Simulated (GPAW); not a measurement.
# SnO2 (Cassiterite) (P4_2/mnm) in GPAW: notebook, part 2 of 3

GPAW 26.7.0. The steps go on from the part before.

**3. Relaxation of cell and atoms, OLYP**

run.py

```python
from ase.filters import FrechetCellFilter
from ase.io import read, write
from ase.optimize import BFGS
from gpaw import GPAW, PW, setup_paths

setup_paths.insert(0, '.')

atoms = read('SnO2.xyz')

calc = GPAW(mode=PW(800),
            xc='GGA_X_OPTX+GGA_C_LYP',
            kpts={'size': (4, 4, 5), 'gamma': True},
            occupations={'name': 'fermi-dirac', 'width': 0.05},
            nbands=43,
            convergence={'density': 1e-06, 'energy': 1e-06, 'eigenstates': 1e-10},
            eigensolver='davidson',
            maxiter=150,
            txt='gpaw.txt')
atoms.calc = calc
opt = BFGS(FrechetCellFilter(atoms), trajectory='relax.traj', logfile='-')
done = opt.run(fmax=0.02, steps=100)
calc.write('gs.gpw')
write('result.traj', atoms)
print('Converged:', done)
print('Cell:', atoms.cell.cellpar().round(4))
print('Volume:', round(atoms.get_volume(), 4))
print(atoms.get_scaled_positions().round(5))
```

SnO2.xyz

```xyz
6
Lattice="4.7380000000 0.0000000000 0.0000000000 0.0000000000 4.7380000000 0.0000000000 0.0000000000 0.0000000000 3.1865000000" Properties=species:S:1:pos:R:3 pbc="T T T"
Sn     2.3690000000      2.3690000000      1.5932500000
Sn     0.0000000000      0.0000000000      0.0000000000
O      3.8240398000      0.9139602000      1.5932500000
O      3.2829602000      3.2829602000      0.0000000000
O      0.9139602000      3.8240398000      1.5932500000
O      1.4550398000      1.4550398000      0.0000000000
```

Potentials or basis: PAW data sets generated in the run's folder for this functional, pw.

Launch:

```console
> gpaw-setup -f GGA_X_OPTX+GGA_C_LYP O Sn
> OMP_NUM_THREADS=1 python run.py
```

It converged, with:

| Item | Value |
| --- | --- |
| Free energy | -35.9447 eV |
| Relaxed volume | 12.59 Å³/atom |
| Relaxed cell | a = 4.847 Å, b = 4.847 Å, c = 3.216 Å, α = 90.00°, β = 90.00°, γ = 90.00° |
| Space group after relaxing (to 0.05 Å) | P4_2/mnm (No. 136) |
| Energy gained by relaxing | 21.4 meV/atom |
| Ionic steps | 12 |
| Pressure after relaxing | 0.0 GPa |
| Band gap on the k mesh | 0.93 eV, direct |

Forces in eV/Å, atoms in the order of the input:
```
Sn   0.000  0.000  0.000
Sn   0.000  0.000  0.000
O   -0.002  0.002  0.000
O    0.002  0.002  0.000
O    0.002 -0.002  0.000
O   -0.002 -0.002  0.000
```

Step by step:
```csv
step,energy change (eV),largest force (eV/Å),pressure (GPa),volume (Å³)
1,0.0000,0.2027,10.53,71.53
2,-0.0268,0.1108,9.16,71.93
3,-0.1089,0.2554,1.82,74.44
4,-0.1154,0.2272,0.72,74.91
5,-0.1225,0.0964,-0.33,75.45
6,-0.1241,0.0089,-0.30,75.51
7,-0.1246,0.0306,-0.10,75.46
8,-0.1251,0.0545,0.11,75.41
9,-0.1261,0.0715,0.36,75.37
10,-0.1278,0.0565,0.39,75.41
11,-0.1283,0.0204,0.18,75.51
12,-0.1285,0.0025,0.03,75.56
```

Final structure:
```
Sn O
1.0
     4.84719    0.00000    0.00000
     0.00000    4.84719    0.00000
     0.00000    0.00000    3.21602
Sn O
2 4
Direct
  0.50000 0.50000 0.50000
  0.00000 0.00000 0.00000
  0.80706 0.19294 0.50000
  0.69294 0.69294 0.00000
  0.19294 0.80706 0.50000
  0.30706 0.30706 0.00000
```

Levels at points of the mesh, in eV from the valence-band top:
| k point | band 23 | band 24 | band 25 | band 26 | band 27 | band 28 | band 29 | band 30 |
| --- | --- | --- | --- | --- | --- | --- | --- | --- |
| (0.00, 0.00, 0.00) | -1.22 | -0.73 | -0.73 | 0.00 | 0.93 | 6.00 | 6.50 | 6.50 |
| (0.50, 0.00, 0.00) | -1.17 | -1.17 | -0.60 | -0.60 | 4.06 | 4.06 | 7.27 | 7.27 |
| (0.50, 0.50, 0.00) | -1.28 | -1.28 | -0.85 | -0.85 | 4.46 | 4.46 | 7.56 | 7.56 |

Caveat: the k mesh is coarse; the real-space grid changes only in steps as the cell moves; spin-orbit coupling is left out, which moves the levels of the heavy elements. Zero-point motion and thermal expansion aren't in these numbers.

**4. Relaxation of cell and atoms, WC, target pressure 2 GPa, at which the enthalpy is minimised**

run.py

```python
from ase.filters import FrechetCellFilter
from ase.io import read, write
from ase.optimize import BFGS
from ase.units import GPa
from gpaw import GPAW, PW, setup_paths

setup_paths.insert(0, '.')

atoms = read('SnO2.cif')

calc = GPAW(mode=PW(800),
            xc='WC',
            kpts={'size': (4, 4, 5), 'gamma': True},
            occupations={'name': 'fermi-dirac', 'width': 0.05},
            nbands=43,
            convergence={'density': 1e-06, 'energy': 1e-06, 'eigenstates': 1e-10},
            maxiter=150,
            txt='gpaw.txt')
atoms.calc = calc
opt = BFGS(FrechetCellFilter(atoms, scalar_pressure=2 * GPa), trajectory='relax.traj', logfile='-')
done = opt.run(fmax=0.02, steps=60)
calc.write('gs.gpw')
write('result.traj', atoms)
print('Converged:', done)
print('Cell:', atoms.cell.cellpar().round(4))
print('Volume:', round(atoms.get_volume(), 4))
print(atoms.get_scaled_positions().round(5))
```

SnO2.cif

```cif
data_SnO2
_cell_length_a 4.73800000
_cell_length_b 4.73800000
_cell_length_c 3.18650000
_cell_angle_alpha 90.00000000
_cell_angle_beta 90.00000000
_cell_angle_gamma 90.00000000
_space_group_name_H-M_alt 'P4_2/mnm'
_space_group_name_Hall '-P 4n 2n'
_space_group_IT_number 136
loop_
_space_group_symop_operation_xyz
'x,y,z'
'-x,-y,-z'
'-y+1/2,x+1/2,z+1/2'
'y+1/2,-x+1/2,-z+1/2'
'-x,-y,z'
'x,y,-z'
'y+1/2,-x+1/2,z+1/2'
'-y+1/2,x+1/2,-z+1/2'
'x+1/2,-y+1/2,-z+1/2'
'-x+1/2,y+1/2,z+1/2'
'-y,-x,-z'
'y,x,z'
'-x+1/2,y+1/2,-z+1/2'
'x+1/2,-y+1/2,z+1/2'
'y,x,-z'
'-y,-x,z'
loop_
_atom_site_label
_atom_site_type_symbol
_atom_site_symmetry_multiplicity
_atom_site_Wyckoff_symbol
_atom_site_fract_x
_atom_site_fract_y
_atom_site_fract_z
_atom_site_occupancy
Sn1 Sn 2 a 0.5000000000 0.5000000000 0.5000000000 1
O1 O 4 f 0.8071000000 0.1929000000 0.5000000000 1
```

Potentials or basis: PAW data sets generated in the run's folder for this functional, pw.

Launch:

```console
> gpaw-setup -f WC O Sn
> OMP_NUM_THREADS=1 python run.py
```

gpaw.txt:

```text
__  _  _
 | _ |_)|_||  |
 |__||  | ||/\| - 26.7.0

Input parameters:
  mode=PW(ecut=800.0),
  convergence={'density': 1e-06, 'energy': 1e-06, 'eigenstates': 1e-10},
  kpts=MonkhorstPack(size=(4, 4, 5), gamma=True),
  maxiter=150,
  nbands=43,
  occupations=Occupations(name='fermi-dirac', width=0.05),
  xc=XC(name='WC')

Diagonalizing LCAO Hamiltonian
Converting LCAO to pw mode
    .-----------.
   /|           |
  / |           |
 *  | O         |
 |  .---Sn-O----.
 | /       O   /
 |/   O       /
 Sn----------*

Atoms  # Å, Bohr magnetons
|   | symbol |        x |        y |        z |    initial magnetic moments |
|---|--------|----------|----------|----------|-----------------------------|
| 0 |     Sn | 2.369000 | 2.369000 | 1.593250 | ( 0.0000,  0.0000,  0.0000) |
| 1 |     Sn | 0.000000 | 0.000000 | 0.000000 | ( 0.0000,  0.0000,  0.0000) |
| 2 |      O | 3.824040 | 0.913960 | 1.593250 | ( 0.0000,  0.0000,  0.0000) |
| 3 |      O | 0.913960 | 3.824040 | 1.593250 | ( 0.0000,  0.0000,  0.0000) |
| 4 |      O | 1.455040 | 1.455040 | 0.000000 | ( 0.0000,  0.0000,  0.0000) |
| 5 |      O | 3.282960 | 3.282960 | 0.000000 | ( 0.0000,  0.0000,  0.0000) |

Unit cell  # Å
| periodic |        x |        y |        z |  lengths |    angles |
|----------|----------|----------|----------|----------|-----------|
[... 750 lines left out ...]
|---|------|------------------------------|
| 0 |  E   |  1, 0, 0,  0, 1, 0,  0, 0, 1 |
| 1 |  σ   |  1, 0, 0,  0, 1, 0,  0, 0,-1 |
| 2 |  σ   |  0, 1, 0,  1, 0, 0,  0, 0, 1 |
| 3 |  C2  |  0, 1, 0,  1, 0, 0,  0, 0,-1 |
| 4 |  σ   |  0,-1, 0, -1, 0, 0,  0, 0, 1 |
| 5 |  C2  |  0,-1, 0, -1, 0, 0,  0, 0,-1 |
| 6 |  C2  | -1, 0, 0,  0,-1, 0,  0, 0, 1 |
| 7 |  i   | -1, 0, 0,  0,-1, 0,  0, 0,-1 |
[... 210 lines left out ...]
            O
              Sn
                 O
            O
       Sn

Atoms  # Å, Bohr magnetons
|   | symbol |        x |         y |         z |    initial magnetic moments |
|---|--------|----------|-----------|-----------|-----------------------------|
| 0 |     Sn | 2.370405 |  2.370405 |  1.597888 | ( 0.0000,  0.0000,  0.0000) |
| 1 |     Sn | 0.000000 | -0.000000 | -0.000000 | ( 0.0000,  0.0000,  0.0000) |
| 2 |      O | 3.820730 |  0.920080 |  1.597888 | ( 0.0000,  0.0000,  0.0000) |
| 3 |      O | 0.920080 |  3.820730 |  1.597888 | ( 0.0000,  0.0000,  0.0000) |
| 4 |      O | 1.450324 |  1.450324 | -0.000000 | ( 0.0000,  0.0000,  0.0000) |
| 5 |      O | 3.290486 |  3.290486 | -0.000000 | ( 0.0000,  0.0000,  0.0000) |

Unit cell  # Å
| periodic |         x |         y |         z |  lengths |    angles |
|----------|-----------|-----------|-----------|----------|-----------|
|      yes |  4.740811 | -0.000000 |  0.000000 | 4.740811 | 90.000000 |
|      yes | -0.000000 |  4.740811 | -0.000000 | 4.740811 | 90.000000 |
|      yes | -0.000000 | -0.000000 |  3.195776 | 3.195776 | 90.000001 |

Number of symmetries: 8
Symmetry operations  # r_c * U_cc + t_c -> r_c
|   | kind |            matrix            |
|---|------|------------------------------|
| 0 |  E   |  1, 0, 0,  0, 1, 0,  0, 0, 1 |
| 1 |  σ   |  1, 0, 0,  0, 1, 0,  0, 0,-1 |
| 2 |  σ   |  0, 1, 0,  1, 0, 0,  0, 0, 1 |
| 3 |  C2  |  0, 1, 0,  1, 0, 0,  0, 0,-1 |
| 4 |  σ   |  0,-1, 0, -1, 0, 0,  0, 0, 1 |
| 5 |  C2  |  0,-1, 0, -1, 0, 0,  0, 0,-1 |
| 6 |  C2  | -1, 0, 0,  0,-1, 0,  0, 0, 1 |
| 7 |  i   | -1, 0, 0,  0,-1, 0,  0, 0,-1 |
[... 199 lines left out ...]
Forces  # eV/Ang
|        x |        y |       z |
|----------|----------|---------|
|  0.00000 |  0.00000 | 0.00000 |  # Sn   0
|  0.00000 |  0.00000 | 0.00000 |  # Sn   1
|  0.00789 | -0.00789 | 0.00000 |  # O    2
| -0.00789 |  0.00789 | 0.00000 |  # O    3
|  0.00791 |  0.00791 | 0.00000 |  # O    4
| -0.00791 | -0.00791 | 0.00000 |  # O    5

# Writing to gs.gpw (mode='')
```

Results:

```yaml
Free_energy: -40.9244 eV
Relaxed_volume: 11.97 Å³/atom
Relaxed_cell: a = 4.741 Å, b = 4.741 Å, c = 3.196 Å, α = 90.00°, β = 90.00°, γ = 90.00°
Space_group_after_relaxing_to_0.05_Å: P4_2/mnm (No. 136)
Energy_change_on_relaxing_the_enthalpy_is_what_falls: -1.4 meV/atom
Ionic_steps: 5
Pressure_after_relaxing: 1.9 GPa
Largest_force_after_relaxing: 0.011 eV/Å
Band_gap_on_the_k_mesh: 1.12 eV, direct
```

Forces on the atoms (eV/Å):
```
Sn   0.000  0.000  0.000
Sn   0.000  0.000  0.000
O    0.008 -0.008  0.000
O   -0.008  0.008  0.000
O    0.008  0.008  0.000
O   -0.008 -0.008  0.000
```

Step by step:
```csv
step,energy change (eV),largest force (eV/Å),pressure (GPa),volume (Å³)
1,0.0000,0.1929,3.13,71.53
2,-0.0027,0.1258,2.89,71.58
3,-0.0060,0.0117,2.36,71.68
4,-0.0064,0.0147,2.30,71.70
5,-0.0083,0.0112,1.89,71.83
```

Final structure:
```yaml
crystal:
  lattice:
    - [4.74081, 0.00000, 0.00000]
    - [0.00000, 4.74081, 0.00000]
    - [0.00000, 0.00000, 3.19578]
  atoms:
    - { symbol: Sn, position: [0.50000, 0.50000, 0.50000] }
    - { symbol: Sn, position: [0.00000, 0.00000, 0.00000] }
    - { symbol: O, position: [0.80592, 0.19408, 0.50000] }
    - { symbol: O, position: [0.19408, 0.80592, 0.50000] }
    - { symbol: O, position: [0.30592, 0.30592, 0.00000] }
    - { symbol: O, position: [0.69408, 0.69408, 0.00000] }
```

Levels at points of the mesh, in eV from the valence-band top:
```tsv
k point	band 22	band 23	band 24	band 25	band 26	band 27	band 28	band 29	band 30	band 31
(0.00, 0.00, 0.00)	-1.24	-1.24	-0.78	-0.78	0.00	1.12	6.02	6.14	6.14	10.23
(0.50, 0.00, 0.00)	-1.99	-1.20	-1.20	-0.63	-0.63	4.32	4.32	6.91	6.91	10.85
(0.50, 0.50, 0.00)	-2.02	-1.32	-1.32	-0.90	-0.90	4.73	4.73	7.36	7.36	10.88
```

Caveat: the k mesh is coarse; the real-space grid changes only in steps as the cell moves; spin-orbit coupling is left out, which moves the levels of the heavy elements.

[end of part 2 of 3]
